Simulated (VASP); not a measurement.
Write the native input for VASP 6.6.1 that does the following.

```yaml
Task: electric field gradients
Functional: PBE
Potentials_or_basis: VASP PAW PBE potentials, release 64 (Ba_sv, Fe, O)
Cutoff: 520 eV
k_mesh: 7 × 7 × 7
Occupations: gaussian, width 0.02 eV
Spin: collinear spin, ferromagnetic start
Starting_moments: "[0.0, 3.0, 0.0, 0.0, 0.0] μB"
Further_INCAR_settings: ALGO = Normal; EDIFF = 1e-08
```

The structure of BaFeO3 lies in POSCAR:

```
BaFeO3
1.0
    4.0200000000      0.0000000000      0.0000000000
    0.0000000000      4.0200000000      0.0000000000
    0.0000000000      0.0000000000      4.0200000000
Ba Fe O
1 1 3
Direct
    0.0000000000      0.0000000000      0.0000000000
    0.5000000000      0.5000000000      0.5000000000
    0.5000000000      0.0000000000      0.5000000000
    0.0000000000      0.5000000000      0.5000000000
    0.5000000000      0.5000000000      0.0000000000
```

The input as run:

INCAR

```
SYSTEM = BaFeO3
PREC = Accurate
ENCUT = 520
EDIFF = 1E-8
ISMEAR = 0
SIGMA = 0.02
LREAL = .False.
LASPH = .True.
NELM = 120
ALGO = Normal
ISIF = 2
LWAVE = .False.
LCHARG = .False.
ISPIN = 2
MAGMOM = 0 3 0 0 0
LORBIT = 11
LMAXMIX = 4
GGA = PE
LEFG = .True.
```

KPOINTS

```
regular mesh
0
Gamma
  7 7 7
  0 0 0
```

Potentials or basis: VASP PAW PBE potentials, release 64 (Ba_sv, Fe, O).

Launch:

```bash
$ cat potpaw_PBE.64/Ba_sv/POTCAR potpaw_PBE.64/Fe/POTCAR potpaw_PBE.64/O/POTCAR > POTCAR
$ mpirun -np 1 vasp_std > vasp.out
```

Results of the run:

```
Pressure                                              : -4.2 GPa
Band gap on the k mesh                                : none (metal or under the smearing width)
Net moment                                            : 3.88 μB per cell
Site moments                                          : Ba +0.02; Fe +3.15; O +0.17 μB
Valence electrons inside the program's atomic spheres : Ba 7.96; Fe 6.79; O 4.94
```

Caveat: a cell with one magnetic atom can't hold antiferromagnetic order, which such compounds often take; semilocal functionals often make such compounds metallic where correlation or magnetic order opens a gap, which also shifts bond lengths.

Run time: 40 s on 1 thread of Intel(R) Xeon(R) 6975P-C (Granite Rapids), with other jobs on the host, peak memory 0.21 GiB.
